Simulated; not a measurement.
InP (F-43m): gap, valleys and masses

```
In P
1.0
     0.00000    2.93924    2.93924
     2.93924    0.00000    2.93924
     2.93924    2.93924    0.00000
In P
1 1
Direct
  0.00000 0.00000 0.00000
  0.75000 0.75000 0.75000
```

Level of theory, where no other is named: PBEsol, all-electron LAPW, scalar-relativistic. k mesh 6×6×6, fixed occupations, basis error target 1 meV/atom. The cell was relaxed by PAW under this functional.

Extrema are searched on a 12×12×12 mesh and refined by Newton steps; masses come from band slopes 0.005 Å⁻¹ away, 1/m* = (1/ħ²) d²E/dk², negative for holes (the finite step makes the lightest masses up to about 3 % heavy). k is in units of the reciprocal vectors.

Problem. Where are the band edges, and is the gap direct?

Solution. The valence maximum lies at Gamma (0.000, 0.000, 0.000) and the conduction minimum at Gamma (0.000, 0.000, 0.000), so the Kohn-Sham gap of 0.564 eV is direct.

Problem. What are the electron masses at the edge?

Solution. The principal masses are 0.0449, 0.0449, 0.0449 mₑ. One valley has a density-of-states mass (m₁m₂m₃)^(1/3) = 0.0449; the direction-averaged conductivity mass 3/Σ(1/mᵢ) is 0.0449 mₑ.

Problem. Several bands lie at or near the hole edge, or its surface isn't an ellipsoid. What are the masses by direction?

Solution. 

```tsv
direction	branch from the edge	its level at the point (eV from the edge)	m*/mₑ
100	1	0.000	-0.429
100	2	0.000	-0.429
100	3	0.000	-0.0448
110	1	0.000	-2.59
110	2	0.000	-0.429
110	3	0.000	-0.0412
111	1	0.000	-0.966
111	2	0.000	-0.966
111	3	0.000	-0.0401
11-2	1	0.000	-1
11-2	2	0.000	-0.594
11-2	3	0.000	-0.0411
```

Problem. Along the Cartesian direction 111 the conduction slope is 0.8474 eV·Å one step out. What is it four steps out, and what does that say?

Solution. 3.021 eV·Å, 3.565 times the first; a parabola would give 4, so the band flattens (non-parabolic).

Problem. What gap does PAW give in the same cell?

Solution. 0.566 eV, 2 meV from the LAPW value.

Problem. Cells strained by ±0.5 % (all lengths, zz alone, equal engineering shears γ in yz, zx, xy; ions relaxed) give deformation potentials. How do the edge levels move, in eV per unit strain against the centre of the top valence set?

Solution. 

```csv
point,k,side,bands,level (eV),d/dlnV,d/dε_zz,d/dγ,split/ε_zz,split/γ
Gamma,0.00 0.00 0.00,valence,3,0.000,0.00,0.00,0.00*,4.74,9.90
Gamma,0.00 0.00 0.00,conduction,1,0.564,-5.36,-5.36,-0.01*,–,–
X,0.50 0.50 0.00,valence,2,-2.322,3.36,7.13,0.00*,0.00,10.49
X,0.50 0.50 0.00,conduction,1,1.644,1.70,5.27,0.00*,–,–
X,0.50 0.00 0.50,valence,2,-2.322,3.36,1.48,0.00*,0.47,10.49
X,0.50 0.00 0.50,conduction,1,1.644,1.70,-0.09,0.00*,–,–
L,0.00 0.50 0.00,valence,2,-0.972,1.46,1.46,-1.97,6.55,6.92
L,0.00 0.50 0.00,conduction,1,1.378,-2.37,-2.37,-4.25,–,–
L,0.50 0.50 0.50,valence,2,-0.972,1.46,1.46,5.90,6.55,0.00
L,0.50 0.50 0.50,conduction,1,1.378,-2.37,-2.37,12.74,–,–
```

For the triplet at Γ the single level moves against the pair by 3bε_zz and by 3√3 d (γ/2), so b = -1.58 eV and d = -3.81 eV.

Sets with another level within 0.15 eV are left out, since it mixes in under strain; the reference set stays in any case. Entries marked * vanish by symmetry to first order; what they show is the residue of the finite step. These cells use a basis error target of 0.5 meV/atom.

Caveats: no spin-orbit coupling on heavy atoms; semilocal gaps are low, and what follows the gap (onsets, screening, light masses) shifts with it; without spin-orbit coupling, bands that meet at the valence top are not the light and heavy holes of experiment; the frozen-core PAW files of the compared runs were fitted under PBE, their cores solved anew for this functional.

Time and hardware: 12 timed runs behind this (inputs of 2 atoms) took 2.3 to 46 s of wall time each (median 12 s), on one thread of AMD EPYC 7R43 (Zen 3). For example: PBEsol band structure, 46 s. Launch command: `dft run input.yaml --threads 1 --pin off --max-ram 3072MiB --backend cpu --events-out ev --progress --plain --runs-dir out`. The hosts were shared, and the program was a development build.
